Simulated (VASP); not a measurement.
# TiAs under changes of volume

One of the cells (18.017 Å³/atom); the others are scaled copies at fixed shape and fractional positions:

```xyz
4
Lattice="3.7046 0.0000 0.0000 -1.8523 3.2082 0.0000 0.0000 0.0000 6.0636" Properties=species:S:1:pos:R:3 pbc="T T T"
As    0.0000    2.1388    1.5159
As    1.8523    1.0694    4.5477
Ti    0.0000    0.0000    0.0000
Ti    0.0000    0.0000    3.0318
```

The cell is a database's computed one.

| Quantity | Value |
| --- | --- |
| Program | VASP 6.6.1 |
| Functional | PBEsol |
| Potentials or basis | VASP PAW PBE potentials, release 64 (As, Ti_sv) |
| Cutoff | 520 eV |
| k mesh | 8 × 8 × 5 |
| Occupations | fermi-dirac, width 0.05 eV |
| Spin | no spin polarisation |

| volume (Å³/atom) | energy over the lowest point (meV/atom) | pressure (GPa) |
| --- | --- | --- |
| 16.603 | 8.74 | 4.9 |
| 16.957 | 1.21 | 1.9 |
| 17.310 | 0.00 | -0.8 |
| 18.017 | 14.00 | -5.4 |
| 18.370 | 28.10 | -7.4 |
| 18.723 | ? | ? |

Problem. What does the run at 18.723 Å³/atom give?

Solution. Energy over the lowest point 46.30 meV/atom; pressure -9.1 GPa.

Worked out: A Birch-Murnaghan fit of order 3 (a polynomial in V^(-2/3)) to the other rows has its minimum at 17.20 Å³/atom with B0 = V·E''(V) = 129 GPa and B' = 4.2 at fixed shape and positions, which overstates the stiffness. It gives 46.30 meV/atom at 18.723 Å³/atom, against the run's 46.30, and -dE/dV = -9.1 GPa, against -9.1.

Energies are extrapolated to zero smearing.

Caveats: the PAW data sets were made with another functional, which shifts forces and pressure a little.

Time and hardware: 5 timed runs behind this (PBEsol equation of state; inputs of 4 atoms) took 36 to 41 s of wall time each (median 40 s), on one MPI rank of Intel Xeon Platinum 8559C (Emerald Rapids). Launch command: `mpirun -np 1 vasp_std > vasp.out`. The hosts were shared with other jobs, which can slow a run.
